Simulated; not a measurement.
# InSe (P-6m2): further runs, part 2 of 2

Earlier steps stand in the parts before.

## 3. Relaxation of cell and atoms, RPBE+D3(BJ)

File input.yaml:

```yaml
crystal:
  lattice:
    - [4.0473293151, 0.0, 0.0]
    - [-2.0236646576, 3.5050900044, 0.0]
    - [0.0, 0.0, 18.05206491]
  atoms:
    - { symbol: In, position: [0.3333333333, 0.6666666667, 0.07739049] }
    - { symbol: In, position: [0.3333333333, 0.6666666667, 0.92260951] }
    - { symbol: In, position: [0.0, 0.0, 0.42260632] }
    - { symbol: In, position: [0.0, 0.0, 0.57739368] }
    - { symbol: Se, position: [0.3333333333, 0.6666666667, 0.35298428] }
    - { symbol: Se, position: [0.3333333333, 0.6666666667, 0.64701572] }
    - { symbol: Se, position: [0.6666666667, 0.3333333333, 0.14699993] }
    - { symbol: Se, position: [0.6666666667, 0.3333333333, 0.85300007] }
hamiltonian:
  xc: rpbe
  pseudopotentials: { kind: paw }
  dispersion: d3bj
kpoints:
  mp_grid: { grid: [8, 8, 2] }
scf:
  occupations: { method: fermi_dirac, width: 0.05 }
output:
  forces: true
  stress: true
  eigenvalues: true
  write_density: true
  write_potential: true
  elf: true
  volumetric_format: npy
relax:
  f_tol: 0.01
  max_steps: 40
  cell: { stress_tol: 0.05 }
```

Potentials or basis: built-in PAW.

Launch:

```sh
$ dft run input.yaml --threads 4 --pin off --max-ram 11264MiB --backend cpu --events-out ev --progress --plain --runs-dir out
```

Output:

```text
Warning: RAYON_NUM_THREADS=4 ignored (pool sized by the plan → 4); use --threads N
Engine: dft, aarch64-unknown-linux-gnu
Pseudopotentials: kind: paw
Pseudopotential: In, paw, valence charge 13, recommended cutoff 420 eV (normal), In.paw
Pseudopotential: Se, paw, valence charge 16, recommended cutoff 420 eV (normal), Se.paw
Functional definition: RPBE
  parameter kappa = 0.804
  parameter beta = 0.06672455060314922
  exchange = rpbe_x(kappa = kappa, mu = beta*pi^2/3)
  correlation = pbe_c(beta = beta)
Crystal: 8 atoms, lattice volume = 256.091 Å³
[... 182 lines left out ...]
        0.000000      -0.031758       0.000000
        0.000000       0.000000      -0.038791
  P = ⅓ Tr σ = -0.0341 GPa (-0.341 kbar)
--- Band table (eV; the first three rows and the last of 20) ---
  k-point 0: bands = ["-37.2422", "-37.2422", "-37.2392", "-37.2392", "-37.2392", "-37.2392", "-37.2194", "-37.2194", "-37.2194", "-37.2194", "-37.1835", "-37.1835", "-37.1813", "-37.1813", "-37.1813", "-37.1813", "-37.1648", "-37.1648", "-37.1648", "-37.1648", "-4.7793", "-4.7057", "-4.5401", "-4.5401", "-4.4683", "-4.4683", "-4.4321", "-4.4321", "-4.4257", "-4.4257", "-4.3616", "-4.3616", "-4.3540", "-4.3540", "-4.3395", "-4.3053", "-4.2005", "-4.2005", "-4.1544", "-4.1263", "-4.1263", "-3.9901", "-3.2388", "-3.0543", "2.8008", "3.7720", "4.7106", "6.8847", "7.8886", "8.9759", "8.9759", "9.0296", "9.0296", "9.6859", "9.6859", "9.7604", "9.7604", "10.2206", "11.4399", "13.4763", "13.6697", "13.8434", "14.6693", "15.2661", "15.2661", "15.5165", "15.5165", "16.1589", "16.4950", "16.4950"]
  k-point 1: bands = ["-37.2422", "-37.2422", "-37.2392", "-37.2392", "-37.2392", "-37.2392", "-37.2194", "-37.2194", "-37.2194", "-37.2194", "-37.1835", "-37.1835", "-37.1813", "-37.1813", "-37.1813", "-37.1813", "-37.1648", "-37.1648", "-37.1648", "-37.1648", "-4.7793", "-4.7057", "-4.5401", "-4.5401", "-4.4683", "-4.4683", "-4.4321", "-4.4321", "-4.4257", "-4.4257", "-4.3616", "-4.3616", "-4.3540", "-4.3540", "-4.3274", "-4.3255", "-4.2005", "-4.2005", "-4.1263", "-4.1263", "-4.1075", "-4.0398", "-3.1451", "-3.1382", "3.1201", "3.1763", "5.7038", "5.7294", "8.9964", "8.9964", "9.0065", "9.0065", "9.0927", "9.1259", "9.7178", "9.7178", "9.7309", "9.7309", "12.3437", "12.5202", "13.8388", "13.8709", "15.3318", "15.3361", "15.3361", "15.4213", "15.4213", "15.5668", "16.6327", "16.6327"]
  k-point 2: bands = ["-37.2421", "-37.2421", "-37.2392", "-37.2392", "-37.2392", "-37.2392", "-37.2194", "-37.2194", "-37.2193", "-37.2193", "-37.1834", "-37.1834", "-37.1814", "-37.1814", "-37.1813", "-37.1813", "-37.1648", "-37.1648", "-37.1647", "-37.1647", "-4.7749", "-4.7141", "-4.6892", "-4.6007", "-4.5777", "-4.5372", "-4.4712", "-4.4651", "-4.4333", "-4.4136", "-4.4116", "-4.3617", "-4.3431", "-4.3401", "-4.2817", "-4.2029", "-4.2028", "-4.1286", "-4.1195", "-4.0460", "-3.9654", "-3.7923", "-3.0270", "-2.8491", "2.9942", "3.8539", "4.8779", "6.3990", "7.7572", "8.0060", "8.4220", "8.6821", "8.7536", "8.9250", "8.9817", "9.5318", "9.6353", "10.4287", "12.3056", "13.3790", "13.9704", "14.1144", "14.7153", "14.8031", "14.9784", "15.2885", "15.6344", "15.8894", "16.2045", "16.7190"]
  k-point 19: bands = ["-37.2418", "-37.2418", "-37.2393", "-37.2393", "-37.2392", "-37.2392", "-37.2190", "-37.2190", "-37.2188", "-37.2188", "-37.1830", "-37.1830", "-37.1816", "-37.1816", "-37.1815", "-37.1815", "-37.1645", "-37.1645", "-37.1642", "-37.1642", "-4.9863", "-4.9246", "-4.8569", "-4.7994", "-4.7059", "-4.6332", "-4.5873", "-4.5149", "-4.4307", "-4.3593", "-4.3508", "-4.3397", "-4.2801", "-4.2788", "-4.2682", "-4.2369", "-4.2067", "-4.1639", "-3.9949", "-3.9168", "-1.9797", "-1.9620", "-1.7582", "-1.7391", "3.7702", "3.8504", "4.2914", "4.4163", "5.7650", "5.7757", "6.4305", "6.4415", "6.8502", "7.1825", "7.8319", "7.9301", "8.5370", "8.8681", "11.3723", "11.7438", "12.6308", "12.6527", "13.6473", "13.9292", "14.0990", "14.7613", "16.2028", "16.3437", "17.0771", "17.1599"]
--- Relaxed structure (8 steps of the walk, 7 accepted, 1 SCFs on fresh bases) ---
  F+E_penalty+E_count = -44341.45902085 eV   max|allowed force component| = 5.101e-4 eV/Å   (the final SCF, on the basis selected at the relaxed cell)
  cell:  # Å, volume = 189.1917 Å³
    - [3.738520378674373, 2.6664905214837267e-11, 0.0]
    - [-1.869260189360279, 3.237653620484493, 0.0]
    - [0.0, 0.0, 15.630468775177354]
  atoms:
    - { symbol: In, position: [0.3333333333333333, 0.6666666666666665, 0.08641541972808707] }
    - { symbol: In, position: [0.3333333333333333, 0.6666666666666665, 0.9135845802719129] }
    - { symbol: In, position: [-1.8503717076008884e-17, -3.238150488543893e-17, 0.41362350875946735] }
    - { symbol: In, position: [-1.8503717076008884e-17, -3.238150488543893e-17, 0.5863764912405327] }
    - { symbol: Se, position: [0.3333333333333333, 0.6666666666666665, 0.3236239399238534] }
    - { symbol: Se, position: [0.3333333333333333, 0.6666666666666665, 0.6763760600761464] }
    - { symbol: Se, position: [0.6666666666666667, 0.33333333333333337, 0.17678027418345993] }
    - { symbol: Se, position: [0.6666666666666667, 0.33333333333333337, 0.8232197258165399] }
```

rho_z.tsv:

```text
# z_ang	rho[e/angstrom^3]
# format = dft-planar-average/11
# lattice	3.738520379	0.000000000	0.000000000
# lattice	-1.869260189	3.237653620	0.000000000
# lattice	0.000000000	0.000000000	15.630468775
# sites	8
# site	49	-0.000000000	2.158435747	1.350713520
# site	49	-0.000000000	2.158435747	14.279755255
# site	49	-0.000000000	-0.000000000	6.465129338
# site	49	-0.000000000	-0.000000000	9.165339437
# site	34	-0.000000000	2.158435747	5.058393888
# site	34	-0.000000000	2.158435747	10.572074887
# site	34	1.869260189	1.079217874	2.763158556
# site	34	1.869260189	1.079217874	12.867310219
0.000000	1.011158e-1
0.144727	1.045513e-1
0.289453	1.167407e-1
0.434180	1.430816e-1
0.578906	1.977819e-1
0.723633	3.013429e-1
[... 100 lines left out ...]
15.341016	1.167407e-1
15.485742	1.045513e-1
```

Run time: 1.8 min. Hardware: 4 threads of Arm Neoverse V1, shared host; peak memory 0.9 GiB.

Results:

* Free energy: -44341.4590 eV
* Relaxed volume: 23.65 Å³/atom
* Relaxed cell: a = 3.739 Å, b = 3.739 Å, c = 15.630 Å, α = 90.00°, β = 90.00°, γ = 120.00°
* Space group after relaxing (to 0.05 Å): P-6m2 (No. 187)
* Energy gained by relaxing: 166.9 meV/atom
* Ionic steps: 8
* Pressure after relaxing: 0.0 GPa
* Band gap on the k mesh: 0.78 eV, indirect (least direct gap 1.22 eV)

The path:
```csv
step,energy change (eV),largest force (eV/Å),volume (Å³)
1,0.0000,0.1478,256.09
2,-0.5802,0.5006,226.85
3,-0.9079,0.2092,208.84
4,-1.1737,0.2344,194.41
5,-1.3333,0.1216,185.74
6,-1.3450,0.0127,189.11
7,-1.3450,0.0008,189.19
8,-1.3350,0.0005,189.19
```

Final structure:
```
In Se
1.0
     3.73852    0.00000    0.00000
    -1.86926    3.23765    0.00000
     0.00000    0.00000   15.63047
In Se
4 4
Direct
  0.33333 0.66667 0.08642
  0.33333 0.66667 0.91358
  0.00000 0.00000 0.41362
  0.00000 0.00000 0.58638
  0.33333 0.66667 0.32362
  0.33333 0.66667 0.67638
  0.66667 0.33333 0.17678
  0.66667 0.33333 0.82322
```

Caveat: the volume moved by over 15 %; the plane-wave basis is chosen anew once the cell has moved, so the energies of steps on either side of that aren't comparable; spin-orbit coupling is left out, which moves the levels of the heavy elements; the PAW data sets come from PBE, with cores solved anew for the run's functional, which leaves a small shift of forces and pressure. A hybrid or GW would open this gap; RPBE tends to underestimate it.
